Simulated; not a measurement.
**How the functional moves the response of SrO (Fm-3m) (PBEsol, r²SCAN and LDA)**

```yaml
crystal:
  lattice:
    - [0.00000, 2.56144, 2.56144]
    - [2.56144, 0.00000, 2.56144]
    - [2.56144, 2.56144, 0.00000]
  atoms:
    - { symbol: Sr, position: [0.50000, 0.50000, 0.50000] }
    - { symbol: O, position: [0.00000, 0.00000, 0.00000] }
```

This cell (16.81 Å³ an atom) was relaxed by PAW under PBEsol, and each functional gets its own cell relaxed so. Quantity: elastic moduli (Hill averages, relaxed ions; θ_D from sound speeds over directions).

Runs: (1) PBEsol, all-electron LAPW, scalar-relativistic; k mesh 8×8×8, strains of ±0.005, fixed occupations, basis error target 1 meV/atom. (2) r²SCAN, all-electron LAPW, scalar-relativistic; k mesh 8×8×8, strains of ±0.005, fixed occupations, basis error target 1 meV/atom. (3) LDA, all-electron LAPW, scalar-relativistic; k mesh 8×8×8, strains of ±0.005, fixed occupations, basis error target 1 meV/atom.

Under PBEsol: B = 93.8 GPa, G = 59.7 GPa, C11 = 184 GPa, C44 = 54.9 GPa, ν = 0.238, θ_D = 439 K.

Problem. Which way does r²SCAN move the volume, and by how much?

Solution. a = 5.161 Å, 17.18 Å³ an atom: 2.2 % larger.

Problem. What does r²SCAN give for these quantities?

Solution. 

```json
{"quantity": "B", "PBEsol": "93.8 GPa", "r²SCAN": "93.3 GPa", "change": "under 1 %"}
{"quantity": "G", "PBEsol": "59.7 GPa", "r²SCAN": "59.9 GPa", "change": "under 1 %"}
{"quantity": "C11", "PBEsol": "184 GPa", "r²SCAN": "183 GPa", "change": "under 1 %"}
{"quantity": "C44", "PBEsol": "54.9 GPa", "r²SCAN": "55.6 GPa", "change": "+1 %"}
{"quantity": "ν", "PBEsol": "0.238", "r²SCAN": "0.236", "change": "under 1 %"}
{"quantity": "θ_D", "PBEsol": "439 K", "r²SCAN": "442 K", "change": "under 1 %"}
```

Problem. Which way does LDA move the volume, and by how much?

Solution. a = 5.064 Å, 16.24 Å³ an atom: 3.4 % smaller.

Problem. What does LDA give for these quantities?

Solution. 

| quantity | PBEsol | LDA | change |
| --- | --- | --- | --- |
| B | 93.8 GPa | 105 GPa | +11 % |
| G | 59.7 GPa | 64.2 GPa | +8 % |
| C11 | 184 GPa | 209 GPa | +14 % |
| C44 | 54.9 GPa | 56.1 GPa | +2 % |
| ν | 0.238 | 0.245 | +3 % |
| θ_D | 439 K | 453 K | +3 % |

Wall times with 2 atoms in the input: r2SCAN elastic-constant run, 44 s on one thread of Intel Xeon Platinum 8488C (Sapphire Rapids); PBEsol elastic-constant run, 48 s on one thread of Arm Neoverse V2; LDA elastic-constant run, 50 s on one thread of Arm Neoverse V1. Launch command: `dft run input.yaml --threads 1 --pin off --max-ram 2560MiB --backend cpu --events-out ev --progress --plain --runs-dir out`. The times give a sense of scale, and aren't a controlled comparison. The hosts were shared with other jobs. The program was a development build.
